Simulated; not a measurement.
# Fe: the order of phases at one pressure

Aim: bring Fe in several structures (bcc, hcp, sc, beta tin, dhcp) to one pressure and rank them by enthalpy. The pressure is set by scaling the first phase. Methods of the runs shown: PAW.

Method: DFT, PBEsol, PAW with the program's default frozen-core files, scalar-relativistic.

**1. The structure to begin with**

The structure is cubic, space group Im-3m (No. 229). Conventional cell: a = 2.788 Å, b = 2.788 Å, c = 2.788 Å, α = 90.00°, β = 90.00°, γ = 90.00°. Fe (site symmetry m-3m) has 8 Fe at 2.41 Å in its first shell of neighbours.

Coordinates:

```cif
data_structure
_symmetry_space_group_name_H-M 'P 1'
_symmetry_Int_Tables_number 1
_cell_length_a 2.4146
_cell_length_b 2.4146
_cell_length_c 2.4146
_cell_angle_alpha 109.471
_cell_angle_beta 109.471
_cell_angle_gamma 109.471
_cell_volume 10.84
loop_
_atom_site_label
_atom_site_type_symbol
_atom_site_fract_x
_atom_site_fract_y
_atom_site_fract_z
_atom_site_occupancy
Fe1 Fe 0.00000 0.00000 0.00000 1
```

**2. Cell relaxed at zero pressure, PAW**

File input.yaml:

```yaml
crystal:
  lattice:
    - [-1.3940650116, 1.3940650116, 1.3940650116]
    - [1.3940650116, -1.3940650116, 1.3940650116]
    - [1.3940650116, 1.3940650116, -1.3940650116]
  atoms:
    - { symbol: Fe, position: [0.0, 0.0, 0.0], spin: 2.5 }
magnetization:
  spin_polarized: true
kpoints:
  mp_grid: { grid: [21, 21, 21] }
scf:
  occupations: { method: fermi_dirac, width: 0.08 }
hamiltonian:
  xc: pbesol
  pseudopotentials: { kind: paw }
output:
  forces: true
  stress: true
relax:
  f_tol: 0.005
  max_steps: 40
  cell: {}
```

Started as:

```sh
dft run input.yaml --threads 2 --pin off --max-ram 7168MiB --backend cpu --events-out ev --progress --plain --runs-dir out
```

The runs that follow: Volume scaled by 0.716, to set the pressure, PAW; Bcc relaxed under pressure, PAW; Hcp relaxed under pressure, PAW; Sc relaxed under pressure, PAW; Beta tin relaxed under pressure, PAW; Dhcp relaxed under pressure, PAW.

Before running it: what results should come out? Wanted: pressure; lowest.

As calculated:

| quantity | value |
| --- | --- |
| pressure | 160 GPa |
| lowest (PAW) | hcp, 84.0 meV/atom under dhcp |

What this shows: By PAW the order is hcp < dhcp < bcc < beta tin < sc. Only these structures were tried, with electrons smeared by 0.08 eV and without vibrations, so the true ground state may be another. The k meshes differ between phases and weren't tested, which can move differences by some meV. Other magnetic orders may lie lower; this is the state that the run reached.

**Sources of the measured values.**

The phase is α-iron, space group Im-3m, stable at ambient pressure up to 911 °C and ferromagnetic below its Curie point. Values from reference works are called compiled below; they set the scale and are not fine tests.

The lattice constant is 2.83873 ± 0.00010 Å at room temperature and 4.2 GPa, from Rietveld refinement of neutron diffraction [2]. The bcc iron had formed by decomposition of a deuteride and made up just under half of the sample by mass [2]. A calculation should be compared at that pressure, since the lattice constant is larger at ambient pressure. In a 44 nm epitaxial film on MgO(001), EXAFS gives a nearest-neighbour distance of 2.467 ± 0.004 Å, with a general statistical error of 0.01 Å for such distances [5]. This is slightly below the usual bulk distance at ambient pressure.

The compiled room-temperature elastic constants are C₁₁ = 237, C₁₂ = 141 and C₄₄ = 116 GPa [1]. Polycrystalline iron has a Young's modulus of 213 GPa and a shear modulus of 83 GPa [8], which call for an orientational average of the calculated constants.

The compiled cohesive energy is 4.28 eV per atom at 0 K, relative to neutral ground-state atoms [7]. The α–γ transition at 911 °C takes up 0.90 kJ/mol [12]. It starts from paramagnetic iron, as the Curie point is 770 °C [10], so it does not measure the energy difference between ferromagnetic bcc and fcc iron at zero kelvin.

The same neutron refinement gives a moment of 2.1 ± 1.1 μB per atom [2], too uncertain to test a calculation; the usual value is roughly 2.2 μB. The compiled hyperfine field, from ⁵⁷Fe Mössbauer spectroscopy at 298 K, has a magnitude of 33.04 ± 0.03 T [3]; its sign is negative. The compiled spin-wave stiffness is 281 meV Å², one of several literature values between 266 and 310 meV Å² listed there [11], and the anisotropy constant K₁ is 4.8 × 10⁴ J/m³ at room temperature [9].

Low-temperature calorimetry gives a compiled electronic specific heat coefficient of 5.0 mJ/(mol K²) and a Debye temperature of 464 K [6]. The former includes many-body enhancement and so exceeds what the bare band density of states gives.

Valence-band photoemission at normal emission from epitaxial Fe on ZnSe(001) shows overlapping structures 0.3 and 0.8 eV below the Fermi level, and a further peak at 2.6 eV that is clear above two monolayers [13]. Earlier work on bulk Fe(001), quoted there, places the majority-spin features near Γ at 0.7 and 2.3 eV, and assigns a feature at 0.3 eV to minority spin [13]. Angular integration and photon energy may account for part of the difference. These are peak positions, not exact band energies at Γ, and correlation narrows the measured d bands relative to Kohn–Sham bands.

For the pure metal, the Fe 2p₃/₂ binding energy and the L₃ absorption edge both lie at 707.2 ± 0.1 eV [4]. Both involve a core hole, so neither should be compared with a ground-state core eigenvalue.

Sources

[1] a printed reference work, on elastic constants and waves in cubic crystals
[2] "Hexagonal Close-packed Iron Hydride behind the Conventional Phase Diagram" (2019, doi:10.1038/s41598-019-48817-7)
[3] a printed reference work, on Moessbauer parameters of iron-bearing minerals
[4] "Chemical Interaction and Electronic Structure in a Compositionally Complex Alloy: a Case Study by means of X-ray Absorption and X-ray Photoelectron Spectroscopy" (2020, arXiv:2009.11398)
[5] "Crystal structure and local ordering in epitaxial Fe$_{100-x}$Ga$_x$/MgO(001) films" (2018, arXiv:1802.08740)
[6] a printed reference work, on low temperature specific heats of metals
[7] a printed reference work, on covalent crystals and cohesive energies of elements
[8] a printed reference work, on elastic moduli of polycrystals and temperature coefficients
[9] a printed reference work, on magnetic properties of transition metals for spintronics
[10] a printed reference work, on magnetic properties of alloys, antiferromagnets and ferromagnetic elements
[11] a printed reference work, on exchange stiffness and micromagnetic parameters of ferromagnets
[12] a printed reference work, on enthalpies of phase change and heat capacities
[13] "Interface bonding of a ferromagnetic/semiconductor junction : a photoemission study of Fe/ZnSe(001)" (2006, arXiv:cond-mat/0601710)

Cost: 7 timed runs behind this needed 3.1 to 76 s of wall time each (median 10 s), on 2 threads of Intel Xeon 6975P-C (Granite Rapids). The hosts were shared, so the times are rough. The program was a development build.
